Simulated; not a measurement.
# ZrTiN2 (P4/mmm): a series of runs, part 2 of 2

Earlier steps stand in the parts before.

### Step 4. Single point, r2SCAN0 form with a typed share of exact exchange

Contents of input.yaml:

```yaml
crystal:
  lattice:
    - [3.158743, 0.0, 0.0]
    - [0.0, 3.158743, 0.0]
    - [0.0, 0.0, 4.459663]
  atoms:
    - { symbol: Zr, position: [0.0, 0.0, 0.0] }
    - { symbol: Ti, position: [0.5, 0.5, 0.5] }
    - { symbol: "N", position: [0.5, 0.5, 0.0] }
    - { symbol: "N", position: [0.0, 0.0, 0.5] }
hamiltonian:
  xc: { exchange: r2scan, correlation: r2scan, exx: { coeff: 0.15 } }
  pseudopotentials: { kind: paw }
kpoints:
  mp_grid: { grid: [5, 5, 4] }
scf:
  occupations: { method: fermi_dirac, width: 0.05 }
output:
  forces: true
  stress: true
  eigenvalues: true
  write_density: true
  write_potential: true
  elf: true
  volumetric_format: npy
```

Potentials or basis: built-in PAW.

On the command line:

```bash
> dft run input.yaml --threads 2 --pin off --max-ram 5632MiB --backend cpu --events-out ev --progress --plain --runs-dir out
```

Standard output:

```text
Warning: output.stress: scf.convergence.dr2_threshold = 1e-7 eV (the SCF's general default) is looser than the 4e-10 eV advised for a printed stress (1e-10 eV for each atom of the cell: 4). What an SCF threshold leaves in a stress goes as its square root, and in the free energy as the threshold itself, and one threshold admits the most on a small cell: of the crystals measured, under no hybrid functional and no lock of the moments, on runs that ended without the residual-converged pass, on stresses that held no estimate of that error, the worst erred by over 100 MPa in a component at 1e-7 eV an atom and by under 5 at 1e-10. Set scf.convergence.dr2_threshold to 4e-10 eV or tighter. The threshold is an SCF's pass mark: one that does not reach it within its budget of iterations ends unconverged, or closes short of it on a stop that the run arms, and scf.convergence.dr2_threshold's page says what that costs each kind of run
Warning: output.stress: scf.exx.energy_threshold = 1e-6 eV is looser than the 4e-8 eV advised for a stress under a hybrid functional (1e-8 eV for each atom of the cell: 4). Every SCF of the exchange loop can meet its threshold on dr2 while the loop round them stops early: no threshold on dr2 bounds what that leaves in the stress. Set scf.exx.energy_threshold to 4e-8 eV or tighter. The threshold is the loop's pass mark: a loop that does not reach it within its budget of cycles ends unconverged, and scf.exx.energy_threshold's page has the law
Warning: RAYON_NUM_THREADS=2 ignored (pool sized by the plan → 2); use --threads N
Engine: dft, aarch64-unknown-linux-gnu
Pseudopotentials: kind: paw
Pseudopotential: Zr, paw, valence charge 12, recommended cutoff 500 eV (meta_gga), Zr.paw
Pseudopotential: Ti, paw, valence charge 12, recommended cutoff 500 eV (meta_gga), Ti.paw
Pseudopotential: N, paw, valence charge 5, recommended cutoff 500 eV (meta_gga), N.paw
Functional definition: unnamed
  parameter a_1 = 0.15
  exchange = (1 - a_1)*r2scan_x + a_1*exact_x
  correlation = r2scan_c
Crystal: 4 atoms, lattice volume = 44.497 Å³
Basis set: ecut = 500 eV, 1125 PW (Γ), exchange–correlation on 96×96×144 points (64 copies of the dense FFT grid, shifted against one another)
Bands: 21, of which v1, the nominal top of the filled ones, is band 17 counted from 1 (16 counted from 0)
Symmetry: 16 space group operations
Space group: P4/mmm (ITA 123), of the structure as read, at distance tolerance 3.5e-5 Å
k-points: 18 of 100
Non-local potential: Zr, projectors of the file, l = 0: 3, l = 1: 2, l = 2: 2, l = 3: 2
Non-local potential: Ti, projectors of the file, l = 0: 3, l = 1: 2, l = 2: 3, l = 3: 1
Non-local potential: N, projectors of the file, l = 0: 2, l = 1: 2, l = 2: 1
PAW form: soft (Blöchl's): semilocal exchange-correlation on the pseudo side does not see the compensation charge
PAW frozen core: Zr, regenerated for the run's functional, and the local potential with it (the file was generated under x = pbe(κ = 0.804, μ = 0.2195149727645171), c = pbe(β = 0.06672455060314922))
PAW frozen core: Ti, regenerated for the run's functional, and the local potential with it (the file was generated under x = pbe(κ = 0.804, μ = 0.2195149727645171), c = pbe(β = 0.06672455060314922))
PAW frozen core: N, regenerated for the run's functional, and the local potential with it (the file was generated under x = pbe(κ = 0.804, μ = 0.2195149727645171), c = pbe(β = 0.06672455060314922))
[... 139 lines left out ...]
Free energy (F): -7474.735261 eV
Frozen-core exchange: fock
Harris-Foulkes:  -7474.735261 eV  (|F-HF|=4.35e-9)
Internal energy: -7474.729962 eV  (E = F + TS)
E sigma→0 (E₀):  -7474.732611 eV
Entropy (-TS):   -0.005299 eV (-1.325 meV/atom)
Fermi energy:    17.217725 eV
--- Per-component energies (eV) ---
  E_band       = -206.823466
  E_kinetic    = 871.833408
  E_local      = -1458.446612  (includes V_loc(G=0)·N_el)
  E_nonlocal   = 169.703258
  E_hartree    = 516.849677
  E_xc         = -322.176436
  E_vxc        = -444.129468  (∫ρ·V_xc dr)
  E_exx        = -67.310144  (= α·E_x^exact, valence–valence)
  E_paw        = -4263.623291  (= ΣΔE_a)
  E_vpaw       = -269.448410  (= ΣTr[D̂ρ^β])
  E_aug_tail   = 0.000142  (compensation charges beyond the density's cutoff)
  E_vtau       = 24.583886  (kinetic-family band-sum trace: ∫τ·v_τ [+ j·A + Jᵃ·Aᵃ] dr)
  E_ewald      = -2920.825735
  E_core_change = -0.734230  (= ΣΔE_core)
  E_smearing   = -0.005299  (= −TS)
  E_closure    = 0.000000  (closes the sum)
  Σ components = -7474.735261   (vs F -7474.735261, Δ=-9.09e-13)
--- Forces (eV/Å), atoms counted from 1 ---
  atom   1  Zr    -0.00000000     0.00000000     0.00000000
  atom   2  Ti     0.00000000     0.00000000     0.00000000
  atom   3  N      0.00000000     0.00000000     0.00000000
  atom   4  N     -0.00000000    -0.00000000     0.00000000
  max |Σ_I F_I| component: 7.30e-30 eV/Å
--- Stress (GPa, compression-positive) ---
       -8.818305       0.000000       0.000000
        0.000000      -8.818305       0.000000
        0.000000       0.000000      -6.846793
  P = ⅓ Tr σ = -8.1611 GPa (-81.611 kbar)
--- Band table (eV; the first three rows and the last of 18) ---
  k-point 0: bands = ["-46.2512", "-36.2475", "-20.6758", "-20.6144", "-20.6144", "-13.0591", "-12.6998", "-12.6998", "-1.9305", "-1.0296", "10.7870", "12.8949", "12.8949", "13.4229", "13.8127", "13.8127", "13.8458", "16.3857", "16.3857", "16.5778", "18.2199"]
  k-point 1: bands = ["-46.2511", "-36.2476", "-20.6743", "-20.6155", "-20.6155", "-13.1286", "-12.7015", "-12.7015", "-1.5726", "-0.8325", "10.1639", "11.7744", "12.7980", "12.7980", "13.2627", "13.2627", "13.7581", "15.9811", "17.7391", "17.7391", "18.3061"]
  k-point 2: bands = ["-46.2511", "-36.2478", "-20.6735", "-20.6144", "-20.6144", "-13.1972", "-12.7022", "-12.7022", "-1.2109", "-0.5901", "9.7747", "10.1102", "12.7265", "12.7265", "12.8776", "12.8776", "14.5266", "14.9279", "18.4015", "18.7925", "18.7925"]
  k-point 17: bands = ["-46.2198", "-36.1183", "-20.7725", "-20.7683", "-20.6415", "-13.3129", "-13.2845", "-13.0227", "-0.7376", "0.1212", "9.5052", "10.2098", "10.3791", "11.0538", "11.1381", "11.5701", "17.8236", "18.0040", "19.2081", "19.2881", "19.5712"]
```

v_z.tsv:

```text
# z_ang	v_es[eV]	v_tot[eV]
# format = dft-planar-average/11
# xc	{"exchange":"r2scan","correlation":"r2scan","exx":{"coeff":0.15,"omega":null}}
# density_cutoff_ev	2000
# datasets	Zr=:simpson_from_first_knot:soft:fock:shift=0	Ti=:simpson_from_first_knot:soft:fock:shift=0	N=:simpson_from_first_knot:soft:fock:shift=0
# lattice	3.158743000	0.000000000	0.000000000
# lattice	0.000000000	3.158743000	0.000000000
# lattice	0.000000000	0.000000000	4.459663000
# sites	4
# site	40	0.000000000	0.000000000	0.000000000
# site	22	1.579371500	1.579371500	2.229831500
# site	7	1.579371500	1.579371500	0.000000000
# site	7	0.000000000	0.000000000	2.229831500
0.000000	-7.024029e0	-2.162444e1
0.123880	-6.221491e0	-2.076831e1
0.247759	-3.937066e0	-1.812573e1
0.371639	-5.359486e-1	-1.414165e1
0.495518	3.426962e0	-9.109219e0
0.619398	7.297711e0	-4.031533e0
[... 28 lines left out ...]
4.211904	-3.937066e0	-1.812573e1
4.335783	-6.221491e0	-2.076831e1
```

It took 95 s on 2 threads of Arm Neoverse V2, shared host; peak memory 1.7 GiB.

Results:

| Property | Result |
| --- | --- |
| Free energy | -7474.7353 eV |
| Pressure | -8.2 GPa |
| Band gap on the k mesh | none (metal or under the smearing width) |

Caveat: the k mesh is coarse (spacing up to 0.40 Å⁻¹), so the values aren't converged, least of all with exact exchange; the PAW data sets come from PBE, with cores solved anew for the run's functional, which leaves a small shift of forces and pressure; the thresholds are loose for stress.

### Step 5. Single point, r2SCAN0

Changes to input.yaml since step 4:

```diff
@@ -11,3 +11,3 @@
 hamiltonian:
-  xc: { exchange: r2scan, correlation: r2scan, exx: { coeff: 0.15 } }
+  xc: { exchange: r2scan, correlation: r2scan, exx: { coeff: 0.25 } }
   pseudopotentials: { kind: paw }
@@ -21,5 +21 @@
   eigenvalues: true
-  write_density: true
-  write_potential: true
-  elf: true
-  volumetric_format: npy
```

On the command line:

```bash
> dft run input.yaml --threads 2 --pin off --max-ram 5632MiB --backend cpu --events-out ev --progress --plain --runs-dir out
```

Wall time 34 s (2 threads of Arm Neoverse V2, shared host); peak memory 1.7 GiB.

Results (log left out):

```
Free energy            : -7473.6095 eV
Pressure               : -10.2 GPa
Band gap on the k mesh : none (metal or under the smearing width)
```

Stress tensor (GPa, compression positive):
```
-10.86   0.00   0.00
  0.00 -10.86   0.00
  0.00   0.00  -8.87
```

Levels at points of the mesh, in eV from the Fermi level:
```
            k point  band 15  band 16  band 17  band 18  band 19  band 20
 (0.00, 0.00, 0.00)    -3.86    -3.86    -3.85    -0.98    -0.98    -0.70
(0.00, 0.00, -0.50)    -4.86    -4.86    -2.97    -2.57     1.49     1.84
```

Caveat: the k mesh is coarse (spacing up to 0.40 Å⁻¹), so the values aren't converged, least of all with exact exchange; the PAW data sets come from PBE, with cores solved anew for the run's functional, which leaves a small shift of forces and pressure; the thresholds are loose for stress.

### Step 6. Single point, r2SCAN0 form with a typed share of exact exchange

Changes to input.yaml since step 5:

```diff
@@ -11,3 +11,3 @@
 hamiltonian:
-  xc: { exchange: r2scan, correlation: r2scan, exx: { coeff: 0.25 } }
+  xc: { exchange: r2scan, correlation: r2scan, exx: { coeff: 0.35 } }
   pseudopotentials: { kind: paw }
```

Potentials or basis: built-in PAW.

On the command line:

```bash
> dft run input.yaml --threads 2 --pin off --max-ram 5632MiB --backend cpu --events-out ev --progress --plain --runs-dir out
```

Wall time 39 s (2 threads of Arm Neoverse V2, shared host); peak memory 1.7 GiB.

It converged, with:

```
Free energy            : -7472.5252 eV
Pressure               : -12.2 GPa
Band gap on the k mesh : none (metal or under the smearing width)
```

Stress tensor (GPa, compression positive):
```
-12.85   0.00   0.00
  0.00 -12.85   0.00
  0.00   0.00 -10.81
```

Levels at points of the mesh, in eV from the Fermi level:
| k point | band 13 | band 14 | band 15 | band 16 | band 17 | band 18 | band 19 | band 20 | band 21 |
| --- | --- | --- | --- | --- | --- | --- | --- | --- | --- |
| (0.00, 0.00, 0.00) | -5.40 | -4.57 | -4.33 | -4.33 | -4.33 | -1.14 | -1.14 | -0.75 | 1.59 |
| (0.00, 0.00, -0.50) | -5.52 | -5.52 | -5.39 | -5.39 | -3.24 | -2.84 | 1.81 | 2.10 | 2.10 |

Caveat: the k mesh is coarse (spacing up to 0.40 Å⁻¹), so the values aren't converged, least of all with exact exchange; the PAW data sets come from PBE, with cores solved anew for the run's functional, which leaves a small shift of forces and pressure; the thresholds are loose for stress.

### Step 7. Single point, r2SCAN0 form with a typed share of exact exchange

Changes to input.yaml since step 6:

```diff
@@ -11,3 +11,3 @@
 hamiltonian:
-  xc: { exchange: r2scan, correlation: r2scan, exx: { coeff: 0.35 } }
+  xc: { exchange: r2scan, correlation: r2scan, exx: { coeff: 0.5 } }
   pseudopotentials: { kind: paw }
```

On the command line:

```bash
> dft run input.yaml --threads 2 --pin off --max-ram 5632MiB --backend cpu --events-out ev --progress --plain --runs-dir out
```

Wall time 39 s (2 threads of Arm Neoverse V2, shared host); peak memory 1.7 GiB.

Results (log left out):

```yaml
Free_energy: -7470.9732 eV
Pressure: -15.0 GPa
Band_gap_on_the_k_mesh: none (metal or under the smearing width)
```

Stress tensor (GPa, compression positive):
```
-15.72   0.00   0.00
  0.00 -15.72   0.00
  0.00   0.00 -13.60
```

Levels at points of the mesh, in eV from the Fermi level:
| k point | band 13 | band 14 | band 15 | band 16 | band 17 | band 18 | band 19 | band 20 | band 21 |
| --- | --- | --- | --- | --- | --- | --- | --- | --- | --- |
| (0.00, 0.00, 0.00) | -6.24 | -5.15 | -5.09 | -5.07 | -5.07 | -1.36 | -1.36 | -0.83 | 2.04 |
| (0.00, 0.00, -0.50) | -6.33 | -6.33 | -6.21 | -6.21 | -3.66 | -3.25 | 2.29 | 2.50 | 2.50 |

Caveat: the k mesh is coarse (spacing up to 0.40 Å⁻¹), so the values aren't converged, least of all with exact exchange; the PAW data sets come from PBE, with cores solved anew for the run's functional, which leaves a small shift of forces and pressure; the thresholds are loose for stress.

### Step 8. Overview

| level | share of exact exchange | gap on the mesh (eV) | pressure (GPa) |
| --- | --- | --- | --- |
| r2SCAN0 form with a typed share of exact exchange | 0 | none | -5.0 |
| r2SCAN0 form with a typed share of exact exchange | 0.1 | none | -7.1 |
| r2SCAN0 form with a typed share of exact exchange | 0.15 | none | -8.2 |
| r2SCAN0 | 0.25 | none | -10.2 |
| r2SCAN0 form with a typed share of exact exchange | 0.35 | none | -12.2 |
| r2SCAN0 form with a typed share of exact exchange | 0.5 | none | -15.0 |

Alike in all rows: task single point; potentials or basis built-in PAW; no spin polarisation; cell as given; k mesh 5 × 5 × 4; cutoff (eV) 500; smearing fermi-dirac 0.05 eV; the mesh is coarse, so values aren't converged.

Caveats: all runs use coarse meshes; the PAW data sets come from PBE, with cores solved anew for the run's functional, which leaves a small shift of forces and pressure; the thresholds are loose for stress (some runs).

Absolute energies hang on the potentials; compare differences alone.
